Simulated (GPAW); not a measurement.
# ZnSnO3 (R3c) in GPAW: reference runs

Aim: a first look at ZnSnO3 with PBE, on the cell as given.

Program: GPAW 26.7.0. These are calculated values, not measurements. Logs are shortened: lines on timing, memory, paths and dates and some standing lists are left out, and cuts for length are marked. The log counts tension as positive stress, the text compression.

## 1. The structure

It takes space group R3c (No. 161, trigonal). Conventional cell: a = 5.351 Å, b = 5.351 Å, c = 14.224 Å, α = 90.00°, β = 90.00°, γ = 120.00°. Sn (site symmetry 3) is surrounded by 6 O at 2.07 to 2.13 Å. Around Zn (site symmetry 3) lie 3 O at 2.03 Å. Around O (site symmetry 1) lie 1 Zn at 2.03 Å and 2 Sn at 2.07 to 2.13 Å.

The cell comes from a database or a generator and needn't be the stable form of this composition.

## 2. Single point, PBE

File run.py:

```python
from ase import Atoms
from ase.dft.bandgap import bandgap
from ase.io import write
from ase.units import Bohr, GPa
from gpaw import GPAW, PW
from gpaw.elf import elf_from_dft_calculation

atoms = Atoms(['Sn', 'Sn', 'Zn', 'Zn', 'O', 'O', 'O', 'O', 'O', 'O'],
              cell=[[2.6754450381, 1.5446689129, 4.7414820938],
                    [-2.6754450381, 1.5446689129, 4.7414820938],
                    [0.0, -3.0893378259, 4.7414820938]],
              scaled_positions=[[0.501844, 0.501844, 0.501844],
                                [0.001844, 0.001844, 0.001844],
                                [0.784072, 0.784072, 0.784072],
                                [0.284072, 0.284072, 0.284072],
                                [0.392769, 0.107106, 0.712808],
                                [0.712808, 0.392769, 0.107106],
                                [0.107106, 0.712808, 0.392769],
                                [0.212808, 0.607106, 0.892769],
                                [0.607106, 0.892769, 0.212808],
                                [0.892769, 0.212808, 0.607106]],
              pbc=True)

calc = GPAW(mode=PW(800),
            xc='PBE',
            kpts={'size': (6, 6, 6), 'gamma': True},
            occupations={'name': 'fermi-dirac', 'width': 0.05},
            nbands=69,
            convergence={'density': 1e-05, 'energy': 1e-05},
            maxiter=150,
            txt='gpaw.txt')
atoms.calc = calc
energy = atoms.get_potential_energy()
forces = atoms.get_forces()
stress = atoms.get_stress()
calc.write('gs.gpw')
write('result.traj', atoms)
print(f'Energy: {energy:.6f} eV')
print('Forces (eV/A):')
print(forces.round(4))
print('Stress (GPa):', (stress / GPa).round(3))
print('Fermi level:', round(calc.get_fermi_level(), 4), 'eV')
print(f'Gap: {bandgap(calc)[0]:.4f} eV, direct: {bandgap(calc, direct=True)[0]:.4f} eV')

# fields on the real-space grid
write('density.cube', atoms, data=calc.get_pseudo_density() * Bohr**3)
write('potential.cube', atoms, data=calc.get_electrostatic_potential())
write('elf.cube', atoms, data=elf_from_dft_calculation(calc).data)
```

Potentials or basis: GPAW PAW data sets (gpaw-data 1.2.1), pw.

The run is started by

```
> OMP_NUM_THREADS=1 python run.py
```

gpaw.txt:

```text
__  _  _
 | _ |_)|_||  |
 |__||  | ||/\| - 26.7.0

Input parameters:
  mode=PW(ecut=800.0),
  convergence={'density': 1e-05, 'energy': 1e-05},
  kpts=MonkhorstPack(size=(6, 6, 6), gamma=True),
  maxiter=150,
  nbands=69,
  occupations=Occupations(name='fermi-dirac', width=0.05),
  xc=XC(name='PBE')

Diagonalizing LCAO Hamiltonian
Converting LCAO to pw mode

            Zn

           O
                O
        O
            Sn
        O      O
             O
            Zn

            Sn

Atoms  # Å, Bohr magnetons
|   | symbol |         x |         y |         z |    initial magnetic moments |
|---|--------|-----------|-----------|-----------|-----------------------------|
| 0 |     Sn |  0.000000 | -0.000000 |  7.138453 | ( 0.0000,  0.0000,  0.0000) |
| 1 |     Sn | -0.000000 | -0.000000 |  0.026230 | ( 0.0000,  0.0000,  0.0000) |
| 2 |     Zn | -0.000000 | -0.000000 | 11.152990 | ( 0.0000,  0.0000,  0.0000) |
| 3 |     Zn |  0.000000 | -0.000000 |  4.040767 | ( 0.0000,  0.0000,  0.0000) |
| 4 |      O |  0.764276 | -1.429963 |  5.749915 | ( 0.0000,  0.0000,  0.0000) |
| 5 |      O |  0.856247 |  1.376864 |  5.749915 | ( 0.0000,  0.0000,  0.0000) |
| 6 |      O | -1.620522 |  0.053100 |  5.749915 | ( 0.0000,  0.0000,  0.0000) |
| 7 |      O | -1.054923 | -1.491569 |  8.120656 | ( 0.0000,  0.0000,  0.0000) |
| 8 |      O | -0.764276 |  1.659374 |  8.120656 | ( 0.0000,  0.0000,  0.0000) |
| 9 |      O |  1.819198 | -0.167805 |  8.120656 | ( 0.0000,  0.0000,  0.0000) |

Unit cell  # Å
| periodic |         x |         y |        z |  lengths |    angles |
|----------|-----------|-----------|----------|----------|-----------|
|      yes |  2.675445 |  1.544669 | 4.741482 | 5.659122 | 56.428094 |
|      yes | -2.675445 |  1.544669 | 4.741482 | 5.659122 | 56.428094 |
|      yes |  0.000000 | -3.089338 | 4.741482 | 5.659122 | 56.428094 |

Number of symmetries: 3
Symmetry operations  # r_c * U_cc + t_c -> r_c
|   | kind |            matrix            |
|---|------|------------------------------|
| 0 |  E   |  1, 0, 0,  0, 1, 0,  0, 0, 1 |
| 1 |  C3  |  0, 1, 0,  0, 0, 1,  1, 0, 0 |
| 2 |  C3  |  0, 0, 1,  1, 0, 0,  0, 1, 0 |

BZ-sampling:
  Number of BZ points: 216
  Number of IBZ points: 40

  Monkhorst-Pack size: [6, 6, 6]
  Monkhorst-Pack shift: [0.08333333333333333, 0.08333333333333333, 0.08333333333333333]

K-points  # in reciprocal-cell coordinates
|     |                                coordinates |     weight |
|-----|--------------------------------------------|------------|
|   0 | (  0.00000000,   0.00000000,   0.00000000) | 0.00462963 |
|   1 | (  0.16666667,   0.00000000,  -0.16666667) | 0.02777778 |
|   2 | (  0.16666667,   0.00000000,   0.00000000) | 0.02777778 |
|   3 | (  0.16666667,   0.16666667,  -0.16666667) | 0.02777778 |
|   4 | (  0.16666667,   0.16666667,   0.00000000) | 0.02777778 |
|   5 | (  0.16666667,   0.16666667,   0.16666667) | 0.00925926 |
|   6 | (  0.33333333,  -0.16666667,  -0.33333333) | 0.02777778 |
|   7 | (  0.33333333,  -0.16666667,  -0.16666667) | 0.02777778 |
|   8 | (  0.33333333,  -0.16666667,   0.00000000) | 0.02777778 |
|   9 | (  0.33333333,  -0.16666667,   0.16666667) | 0.02777778 |
| ... |                                            |            |
|  39 | (  0.50000000,   0.50000000,   0.50000000) | 0.00462963 |

Plane wave coefficients: 6106
Cutoff: 800.0 eV

Spin-components: 1 (collinear spins)
Bands:           69
Projectors:      54
Spin-degeneracy: 2
Datatype:        complex128

Parallelization:
  kpt:    1
  domain: 1
  band:   1

Density:
  Valence electrons: 88.0
  Components: 1
  Grid points: [40 40 40]
  Charge: 0.0  # |e|

Potential:
  Grid points: [40 40 40]

species:
  Sn:
    name:    Tin
    Z:       50.0
    valence: 14
    core:    36
    charge:  0.0  # [|e|]
    compensation charges:
      type: gauss
      rc: 0.38  # [Å]
      lmax: 2
    cutoffs:
      filter: 2.23  # [Å]
      core: 2.35  # [Å]
    projectors
    | kind |    occ | energy [eV] | rcut [Å] |
    |------|--------|-------------|----------|
    |   5s |  2.000 |     -10.538 |    1.201 |
    |   5p |  2.000 |      -3.696 |    1.270 |
    |   4d | 10.000 |     -25.845 |    1.185 |
    |    s |        |      16.674 |    1.201 |
    |    p |        |      23.515 |    1.270 |
    |    d |        |       1.367 |    1.185 |

    Using partial waves for Sn as LCAO basis

  Zn:
    name:    Zinc
    Z:       30.0
    valence: 12
    core:    18
    charge:  0.0  # [|e|]
    compensation charges:
      type: gauss
      rc: 0.37  # [Å]
      lmax: 2
    cutoffs:
      filter: 2.14  # [Å]
      core: 2.28  # [Å]
    projectors
    | kind |    occ | energy [eV] | rcut [Å] |
    |------|--------|-------------|----------|
    |   4s |  2.000 |      -5.977 |    1.286 |
    |   4p |  0.000 |      -1.117 |    1.270 |
    |   3d | 10.000 |     -10.142 |    1.180 |
    |    s |        |      21.234 |    1.286 |
    |    p |        |      26.095 |    1.270 |
    |    d |        |      17.070 |    1.180 |

    Using partial waves for Zn as LCAO basis

  O:
    name:    Oxygen
    Z:       8.0
    valence: 6
    core:    2
    charge:  0.0  # [|e|]
    compensation charges:
      type: gauss
      rc: 0.21  # [Å]
      lmax: 2
    cutoffs:
      filter: 1.17  # [Å]
      core: 0.83  # [Å]
    projectors
    | kind |    occ | energy [eV] | rcut [Å] |
    |------|--------|-------------|----------|
    |   2s |  2.000 |     -23.961 |    0.688 |
    |   2p |  4.000 |      -9.029 |    0.598 |
    |    s |        |       3.251 |    0.688 |
    |    p |        |      18.182 |    0.598 |
    |    d |        |       0.000 |    0.619 |

    Using partial waves for O as LCAO basis

Reference energy: -445989.153727  # eV

eigensolver:
  PPCG
  Converge bands: occupied
  niter=2

density mixing:
  MSR1-Mixer
  Pratt-step length: 0.05
  Maximum mixing coefficient: 0.75
  Old densities: 10
  SVD Regularization: 0.005
  Good broyden scale: 1.0
  Trust region scale: 1.0
  Backstep threshold: 4.0
  History deletion threshold: 6.0
  Fourier metric: weight=20.0, sigma=0.015

occupation numbers:
  Fermi-Dirac:
    width: 0.0500  # eV

poisson solver:
  ecut: 6400.0  # eV

xc functional:
  name: PBE with 2 nearest neighbor stencil

convergence criteria:
[... 6 lines left out ...]
|iter     | |      energy | eigst |  dens |
|---------|-|-------------|-------|-------|
|iter:   1| |  -65.400959 | +0.88 |       |
|iter:   2| |  -63.167269 | -0.44 | -0.92 |
|iter:   3| |  -56.974289 | +0.01 | -0.98 |
|iter:   4| |  -56.946847 | -1.82 | -1.52 |
|iter:   5| |  -56.958449 | -2.20 | -1.81 |
|iter:   6| |  -56.959844 | -3.69 | -2.56 |
|iter:   7| |  -56.960202 | -4.54 | -3.12 |
|iter:   8| |  -56.960223c| -5.44 | -3.70 |
|iter:   9| |  -56.960224c| -6.11 | -4.32 |
|iter:  10| |  -56.960224c| -6.84 | -4.61 |
|iter:  11| |  -56.960224c| -7.58c| -5.09c|

Converged in 11 steps
Energy contributions relative to reference atoms: (reference = -445989.153727)

Energy contributions:
  Kinetic:         100.253966
  Coulomb:         -89.951174
  Zero:              0.768131
  External:          0.000000
  Xc:              -68.031147
  Entropy:          -0.000001
  Spinorbit:         0.000000
  ----------------------------
  Free energy:     -56.960225
  Extrapolated:    -56.960224

dipole moment: (0.000000, 0.000000, -44.241211)  # |e|*Ang

Fermi level: 5.750
Eigenvalues  # (at kpt = [0.000, 0.000, 0.000])
| band index |      eig [eV] | occ [0-2] |
|------------|---------------|-----------|
|          0 |       -15.478 |     2.000 |
|        ... |               |           |
|         36 |         3.990 |     2.000 |
|         37 |         4.367 |     2.000 |
|         38 |         4.367 |     2.000 |
|         39 |         4.607 |     2.000 |
|         40 |         4.625 |     2.000 |
|         41 |         4.625 |     2.000 |
[... 8 lines left out ...]
|         50 |        13.751 |     0.000 |
|         51 |        14.688 |     0.000 |
|        ... |               |           |
|         68 |        24.493 |     0.000 |

Gap: 1.082 eV
Transition (v -> c):
  (s=0, k=0, n=43, [0.00, 0.00, 0.00]) -> (s=0, k=0, n=44, [0.00, 0.00, 0.00])
No difference between direct/indirect transitions

Forces  # eV/Ang
|        x |        y |        z |
|----------|----------|----------|
|  0.00000 |  0.00000 | -0.02240 |  # Sn   0
| -0.00000 |  0.00000 | -0.02242 |  # Sn   1
| -0.00000 | -0.00000 |  0.01236 |  # Zn   2
|  0.00000 | -0.00000 |  0.01235 |  # Zn   3
| -0.03255 | -0.01388 |  0.00330 |  # O    4
|  0.02830 | -0.02125 |  0.00330 |  # O    5
|  0.00425 |  0.03513 |  0.00330 |  # O    6
| -0.00427 |  0.03513 |  0.00327 |  # O    7
|  0.03255 | -0.01387 |  0.00327 |  # O    8
| -0.02829 | -0.02126 |  0.00327 |  # O    9

Stress tensor  # eV/Ang^3
|        x |        y |        z |
|----------|----------|----------|
| 0.010866 | 0.000000 | 0.000000 |
| 0.000000 | 0.010866 | 0.000000 |
| 0.000000 | 0.000000 | 0.009423 |

# Writing to gs.gpw (mode='')
```

It took 7.7 min on 1 thread of Arm Neoverse V2, shared host; peak memory 0.6 GiB.

Results:

| Quantity | Value |
| --- | --- |
| Free energy | -56.9602 eV |
| Pressure | -1.7 GPa |
| Largest force | 0.036 eV/Å |
| Band gap on the k mesh | 1.08 eV, direct |

Forces in eV/Å, atoms in the order of the input:
```
Sn   0.000  0.000 -0.022
Sn   0.000  0.000 -0.022
Zn   0.000  0.000  0.012
Zn   0.000  0.000  0.012
O   -0.033 -0.014  0.003
O    0.028 -0.021  0.003
O    0.004  0.035  0.003
O   -0.004  0.035  0.003
O    0.033 -0.014  0.003
O   -0.028 -0.021  0.003
```

Levels at points of the mesh, in eV from the valence-band top:
```tsv
k point	band 42	band 43	band 44	band 45	band 46	band 47
(0.00, 0.00, 0.00)	-0.51	0.00	0.00	1.08	5.55	5.97
(0.50, 0.00, 0.00)	-0.71	-0.23	-0.23	4.28	4.28	6.17
(0.50, 0.50, 0.00)	-0.65	-0.22	-0.15	4.39	5.61	5.98
(0.50, 0.50, 0.50)	-0.26	-0.26	-0.26	4.11	4.11	6.91
```

Caveat: spin-orbit coupling is left out, which moves the levels of the heavy elements. PBE gaps usually lie below the measured ones, often by a third to a half.
